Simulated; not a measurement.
A crystal relaxed with r2SCAN has space group I4/mmm (No. 139) and a = 4.057 Å, c = 12.623 Å.

```csv
atom,site,x,y,z
Xx,4e,0.0000,0.0000,0.3537
Sn,2a,0.0000,0.0000,0.0000
O,4e,0.0000,0.0000,0.1633
O,4c,0.5000,0.0000,0.0000
```

r2SCAN gives an indirect gap of 3.58 eV, from X to Γ; the least direct gap is 3.96 eV at Γ. With HSE06 the valence top lies at X and the conduction bottom at Γ, 4.51 eV higher; the smallest vertical gap, at Γ, is 4.89 eV. PBE gives an indirect gap of 2.93 eV, from X to Γ; the least direct gap is 3.31 eV at Γ. Meshes: r2SCAN 8×8×8, HSE06 6×6×6, PBE 8×8×8.

Q: Which element is Xx?
A. Ba
B. Mg
C. Sr
D. Ca

A: C. Xx is Sr: a 7-atom cell of Sr2SnO4 started from a crystallographic database. Sr is surrounded by 9 O at 2.40–2.88 Å; Sn is surrounded by 6 O at 2.03–2.06 Å; O is surrounded by 1 Sn at 2.06 Å and 5 Sr at 2.40–2.88 Å; O is surrounded by 2 Sn at 2.03 Å and 4 Sr at 2.74 Å.

The values are computed, spin-unpolarised, and not measurements.

No spin-orbit coupling is included; it can move band edges with weight on the heavy atoms by tenths of an eV.

Timing: 6 timed runs behind this (inputs of 7 atoms) took 8.5 s to 2.9 min of wall time each (median 57 s), on 2 threads of AMD EPYC 7R13 (Zen 3), plus one NVIDIA H100 GPU for 2 of the runs. The hosts were shared, so the times are rough. The program was a development build.
